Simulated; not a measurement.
Runs of the program on InSe. The structure is trigonal, space group R3m (No. 160). Conventional cell: a = 4.000 Å, b = 4.000 Å, c = 25.320 Å, α = 90.00°, β = 90.00°, γ = 120.00°. Around In (site symmetry 3m) lie 3 Se at 2.63 Å and 1 In at 2.82 Å. Around In (site symmetry 3m) lie 3 Se at 2.64 Å and 1 In at 2.82 Å. Se (site symmetry 3m) has 3 In at 2.63 Å as nearest neighbours. Se (site symmetry 3m) is surrounded by 3 In at 2.64 Å.

```tsv
task	level	spin	cell	k mesh	cutoff (eV)	smearing	points for each segment of the path	atoms under strain	gap on the mesh (eV)	pressure (GPa)	relaxed volume (Å³/atom)	largest force (eV/Å)
band structure	LDA	off	as given	8 × 8 × 8	420	fermi-dirac 0.05 eV	14	-	0.22	-1.5	-	0.24
relaxation of cell and atoms	LDA	off	relaxed	8 × 8 × 8	420	fermi-dirac 0.05 eV	-	-	-	0.0	27.80	-
relaxation of cell and atoms	RPBE+D4	off	relaxed	8 × 8 × 8	420	fermi-dirac 0.05 eV	-	-	0.41	0.0	(a)	-
elastic constants	LDA	off	as given	6 × 6 × 6	420	fixed	-	relaxed	0.27	-1.0	-	-
band structure	r2SCAN	SOC, no magnetisation	as given	6 × 6 × 6	500	fermi-dirac 0.05 eV	14	-	0.85	1.1	-	0.24
relaxation of cell and atoms	PBEsol+D3(BJ)	off	relaxed	8 × 8 × 8	420	fermi-dirac 0.05 eV	-	-	0.34	0.0	27.38	-
relaxation of cell and atoms	PBEsol+D4	off	relaxed	8 × 8 × 8	420	fermi-dirac 0.05 eV	-	-	0.31	0.0	(b)	-
relaxation of cell and atoms	RPBE+D3(BJ)	off	relaxed	8 × 8 × 8	420	fermi-dirac 0.05 eV	-	-	0.71	0.0	23.65	-
```

Alike in all rows: potentials or basis built-in PAW.

Q: Estimate the missing entries.

A: (a) 28.58; (b) 27.98.

Caveats: the PAW data sets come from PBE, with cores solved anew for the run's functional, which leaves a small shift of forces and pressure; spin-orbit coupling is left out, which moves the levels of the heavy elements (some runs); the plane-wave basis is chosen anew once the cell has moved, so the energies of steps on either side of that aren't comparable (some runs); the volume moved by over 15 % (some runs); the volume moved by -19 % from the deposited cell, more than functionals usually miss (some runs).

A k mesh can miss the band edges, and rows without SOC leave out spin-orbit coupling on In, Se.

Runs at the PBE level aren't shown here.

Time and hardware: 8 timed runs behind this (inputs of 4 atoms) needed 49 s to 9.8 min of wall time each (median 2.5 min), on 2 threads of Intel Xeon at 2.5 GHz (Skylake/Cascade Lake). Among them: LDA band structure, 49 s; RPBE+D3(BJ) cell relaxation, 1.9 min; LDA cell relaxation, 2.2 min; PBEsol+D3(BJ) cell relaxation, 2.8 min; r2SCAN band structure with spin-orbit coupling, 6.3 min; LDA elastic-constant run, 9.8 min. Launch command: `dft run input.yaml --threads 2 --pin off --max-ram 5632MiB --backend cpu --events-out ev --progress --plain --runs-dir out`. Each time covers all that its run computed. The hosts were shared, and the program was a development build.
